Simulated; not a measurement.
## Two states of CrF₃

```yaml
crystal:
  lattice:
    - [2.35509, 1.35971, 4.45880]
    - [-2.35509, 1.35971, 4.45880]
    - [0.00000, -2.71943, 4.45880]
  atoms:
    - { symbol: Cr, position: [0.00000, 0.00000, 0.00000] }
    - { symbol: Cr, position: [0.50000, 0.50000, 0.50000] }
    - { symbol: F, position: [0.91000, 0.59000, 0.25000] }
    - { symbol: F, position: [0.25000, 0.91000, 0.59000] }
    - { symbol: F, position: [0.59000, 0.25000, 0.91000] }
    - { symbol: F, position: [0.09000, 0.41000, 0.75000] }
    - { symbol: F, position: [0.75000, 0.09000, 0.41000] }
    - { symbol: F, position: [0.41000, 0.75000, 0.09000] }
```

The numbers come from plane-wave PAW DFT: PBE, with U_eff = 4.53 eV on Cr d (all-electron-ortho-atomic projectors), 420 eV, 5×5×5 Γ-centred k points, gaussian occupations (width 0.1764 eV). Nothing was relaxed.

State A: Cr1 up, Cr2 up (collinear spin). State B: Cr1 up, Cr2 down (collinear spin).

Problem. Which state is lower, and how do they differ?

Solution. State A is lower by 2.4 meV an atom at zero smearing.

```tsv
state	free energy (meV/atom)	largest moment in a small sphere (μB)	net moment (μB/cell)	gap on mesh (eV)	pressure (GPa)	largest force (eV/Å)
A	0.0	2.43	6.00	3.37	9.7	0.06
B	2.4	2.40	0.00	4.07	9.5	0.03
```

Origin: a database entry at a rescaled volume. Caveats: wide smearing; an odd or shifted mesh can miss the band edges, so this level's true gap may be smaller.

Timing: of two timed runs behind this (inputs of 8 atoms), the shorter took 68 s of wall time and the longer 2.9 min, on one thread (processor not recorded). The program was a development build.
